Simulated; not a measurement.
The system is EuF2.

```
CELL_PARAMETERS angstrom
0.00000 2.89800 2.89800
2.89800 0.00000 2.89800
2.89800 2.89800 0.00000
ATOMIC_POSITIONS crystal
Eu 0.00000 0.00000 0.00000
F 0.75000 0.75000 0.75000
F 0.25000 0.25000 0.25000
```

Alike in all runs: program unnamed; functional PBEsol; potentials or basis built-in PAW; cutoff 420 eV (not typed: the program's choice for these potentials); k mesh 7 × 7 × 7; occupations fermi-dirac, width 0.05 eV.

Only the start or the spin constraint differs. Which run ends lowest in energy?
A. collinear spin, ferromagnetic start of up to 7 μB; fixed moment 7
B. collinear spin, ferromagnetic start of up to 5.2 μB; fixed moment 5.2
C. collinear spin, ferromagnetic start of up to 1.8 μB; fixed moment 1.8
D. collinear spin, program default start; fixed moment 0
E. collinear spin, ferromagnetic start of up to 8.8 μB; fixed moment 8.8
F. collinear spin, ferromagnetic start of up to 3.5 μB; fixed moment 3.5

A.

```csv
start,free energy over the lowest (meV/atom),net moment (μB),site or absolute moments (μB),gap
"collinear spin, ferromagnetic start of up to 1.8 μB; fixed moment 1.8",1916.0,1.80,Eu +1.95; F -0.02,-
"collinear spin, ferromagnetic start of up to 3.5 μB; fixed moment 3.5",1461.1,3.50,Eu +3.75; F -0.03,-
"collinear spin, ferromagnetic start of up to 7 μB; fixed moment 7",0.0,7.00,Eu +6.71; F +0.00,-
"collinear spin, program default start; fixed moment 0",2465.6,0.00,-,-
"collinear spin, ferromagnetic start of up to 8.8 μB; fixed moment 8.8",2451.6,8.80,Eu +6.86; F +0.51,-
"collinear spin, ferromagnetic start of up to 5.2 μB; fixed moment 5.2",781.3,5.20,Eu +5.46; F -0.04,-
"collinear spin, ferromagnetic start of up to 14 μB; fixed moment 14",13371.4,14.00,Eu +7.75; F +1.82,-
"collinear spin, ferromagnetic start of up to 10.5 μB; fixed moment 10.5",5520.6,10.50,Eu +7.09; F +0.96,-
```

All polarised runs hold their moment fixed, so the table maps the energy against it. A still lower state may exist.

Caveats: spin-orbit coupling is left out, which moves the levels of the heavy elements; the total moment is fixed, so each spin has its own Fermi level; without U or exact exchange the f levels are misplaced, which can close gaps and shift moments and volumes; a cell with one magnetic atom can't hold antiferromagnetic order, which such compounds often take (some runs).

Timing: 8 timed runs behind this (PBEsol single point; inputs of 3 atoms) took 1.4 to 8.3 s of wall time each (median 1.8 s), on 2 threads of Intel Xeon Platinum 8488C (Sapphire Rapids). Launch command: `dft run input.yaml --threads 2 --pin off --max-ram 5632MiB --backend cpu --events-out ev --progress --plain --runs-dir out`. The hosts were shared with other jobs. The program was a development build.
